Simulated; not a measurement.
**MnRh: the effect of functional**

The system is MnRh.

```
Rh Mn
1.0
     2.77893    0.00000    0.00000
     0.00000    2.77893    0.00000
     0.00000    0.00000    3.56000
Rh Mn
1 1
Direct
  0.50000 0.50000 0.50000
  0.00000 0.00000 0.00000
```

Alike in all runs:

```yaml
Program: an electronic-structure code
Task: band structure
Potentials_or_basis: all-electron LAPW, scalar-relativistic
Cutoff: 273 eV (chosen from the basis error)
Basis_error_allowed: 0.001 eV/atom
k_mesh: 7 × 7 × 6
Occupations: fermi-dirac, width 0.05 eV
Spin: collinear spin, ferromagnetic start
Starting_moments: "[0.6, 4.0] μB"
```

```csv
functional,pressure (GPa),moment (μB)
LDA,-17.6,3.04
PBE,-0.4,3.29
PBEsol,-9.4,3.24
RPBE,5.4,3.41
revPBE,?,?
BLYP,7.5,3.19
```

Problem. What does the run with functional revPBE give?

Solution. Pressure 3.9 GPa; moment 3.38 μB.

Caveats: the k mesh is thin for a metal, which can move the energy by tens of meV per atom.

Run times: 6 timed runs behind this (inputs of 2 atoms) took 44 to 98 s of wall time each (median 48 s), on 2 threads of AMD EPYC (Zen 3). The hosts were shared, so the times are rough. The program was a development build.
